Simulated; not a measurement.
KCoF3 under changes of volume

One of the cells (13.494 Å³/atom); the others are scaled copies at fixed shape and fractional positions:

```xyz
5
Lattice="4.0710 0.0000 0.0000 0.0000 4.0710 0.0000 0.0000 0.0000 4.0710" Properties=species:S:1:pos:R:3 pbc="T T T"
Co    2.0355    2.0355    2.0355
K     0.0000    0.0000    0.0000
F     2.0355    2.0355    0.0000
F     2.0355    0.0000    2.0355
F     0.0000    2.0355    2.0355
```

| Item | Value |
| --- | --- |
| Program | unnamed code |
| Functional | PBEsol |
| Potentials or basis | built-in PAW |
| Cutoff | 420 eV (not typed: the program's choice for these potentials) |
| k mesh | 7 × 7 × 7 |
| Occupations | fermi-dirac, width 0.05 eV |
| Spin | collinear spin, ferromagnetic start |
| Starting moments | [2.0, 0.0, 0.0, 0.0, 0.0] μB |

```csv
volume (Å³/atom),energy over the lowest point (meV/atom),pressure (GPa)
12.684,3.16,2.9
12.954,0.03,1.0
13.224,0.00,-0.8
13.494,2.64,-2.3
13.764,7.81,-3.6
14.034,15.13,-4.8
14.303,?,?
```

Q: What does the run at 14.303 Å³/atom give?

A: Energy over the lowest point 24.24 meV/atom; pressure -5.9 GPa.

Worked out: A Birch-Murnaghan fit of order 3 (a polynomial in V^(-2/3)) to the other rows has its minimum at 13.09 Å³/atom with B0 = V·E''(V) = 83 GPa and B' = 4.4. It gives 24.40 meV/atom at 14.303 Å³/atom, against the run's 24.24, and -dE/dV = -6.1 GPa, against -5.9.

Energies are extrapolated to zero smearing.

Caveats: a cell with one magnetic atom can't hold antiferromagnetic order, which such compounds often take; the PAW data sets come from PBE, with cores solved anew for the run's functional, which leaves a small shift of forces and pressure.

Time and hardware: 7 timed runs behind this (PBEsol single point; inputs of 5 atoms) needed 3.3 to 5.3 s of wall time each (median 4.8 s), on 2 threads of AMD EPYC 7R13 (Zen 3). Launch command: `dft run input.yaml --threads 2 --pin off --max-ram 5632MiB --backend cpu --events-out ev --progress --plain --runs-dir out`. The hosts were shared, so the times are rough. The program was a development build.
